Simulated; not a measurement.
Clean, relaxed (111) surface of ZrSi, space group Cmcm (No. 63) (top face towards +c; atoms held fixed, by place in the list: 1, 2, 3, 4, 5, 6):

```
CELL_PARAMETERS angstrom
5.27018 0.00000 0.00000
1.31468 5.10367 0.00000
0.00000 0.00000 22.96554
ATOMIC_POSITIONS crystal
Si 0.97965 0.63146 0.37012
Zr 0.10516 0.10015 0.37757
Zr 0.49494 0.50292 0.40072
Si 0.62045 0.97161 0.40817
Si 0.84635 0.16582 0.48097
Zr 0.97186 0.63451 0.48843
Zr 0.36048 0.04112 0.51262
Si 0.49191 0.51037 0.51856
Si 0.70863 0.69843 0.60166
Zr 0.83393 0.16697 0.59745
Zr 0.23276 0.56732 0.61856
Si 0.34605 0.04973 0.63447
```

Computed with DFT PBE+D3(BJ), scalar-relativistic, plane waves, PAW. Settings: cutoff 420 eV, Γ-centred mesh 6×6×1 on the computed 12-atom cell, Gaussian smearing of 0.10 eV; no spin polarisation. A dipole correction removes the field between periodic images along c.

E_ads counts from the clean slab and the free adsorbate (spin-polarised where it has unpaired electrons); negative means bound. With the adsorbate the cell is lengthened along c to keep the vacuum.

(1) CF₂ is put at the hollow (Zr-Si-Zr) at (0.47, 0.26) site, one adsorbate per 26.9 Å². What structure does it relax to?

Each end is the local minimum or symmetric point that its start leads to. The slab is only 6.0 Å thick, so the energies aren't converged with thickness.

Answers

(1) E_ads = -2.09 eV. Contacts: C–Si 2.04 Å, C–Zr 2.28 Å, F–Zr 2.39 Å, C–Zr 2.92 Å. Bonds within the adsorbate: C–F 1.36 Å, C–F 1.46 Å.

```yaml
crystal:
  lattice:
    - [5.27018, 0.00000, 0.00000]
    - [1.31468, 5.10367, 0.00000]
    - [0.00000, 0.00000, 25.75993]
  atoms:
    - { symbol: Si, position: [0.97965, 0.63146, 0.32997] }
    - { symbol: Zr, position: [0.10516, 0.10015, 0.33661] }
    - { symbol: Zr, position: [0.49494, 0.50292, 0.35725] }
    - { symbol: Si, position: [0.62045, 0.97161, 0.36390] }
    - { symbol: Si, position: [0.84635, 0.16582, 0.42880] }
    - { symbol: Zr, position: [0.97186, 0.63451, 0.43544] }
    - { symbol: Zr, position: [0.35981, 0.04125, 0.45740] }
    - { symbol: Si, position: [0.48976, 0.50954, 0.46227] }
    - { symbol: Si, position: [0.70293, 0.69428, 0.53339] }
    - { symbol: Zr, position: [0.82247, 0.16498, 0.53369] }
    - { symbol: Zr, position: [0.22748, 0.54940, 0.55275] }
    - { symbol: Si, position: [0.32399, 0.02643, 0.56501] }
    - { symbol: C, position: [0.43300, 0.27337, 0.61642] }
    - { symbol: F, position: [0.34253, 0.24059, 0.66458] }
    - { symbol: F, position: [0.71642, 0.21036, 0.62405] }
```

Wall-clock times, where recorded: PBE+D3(BJ) cell relaxation (4 atoms), 51 s on 4 threads; PBE+D3(BJ) relaxation (5 runs, 3 to 15 atoms), 38 s to 12 min each on 1 to 4 threads. They ran on various Arm Neoverse and Intel Xeon processors (where recorded). Launch command of the longest: `dft run input.yaml --threads 4 --pin off --max-ram 10240MiB --backend cpu --events-out ev --progress --plain --runs-dir out`. Each time covers all that its run computed. Some hosts were shared, so the times are rough. The program was a development build.
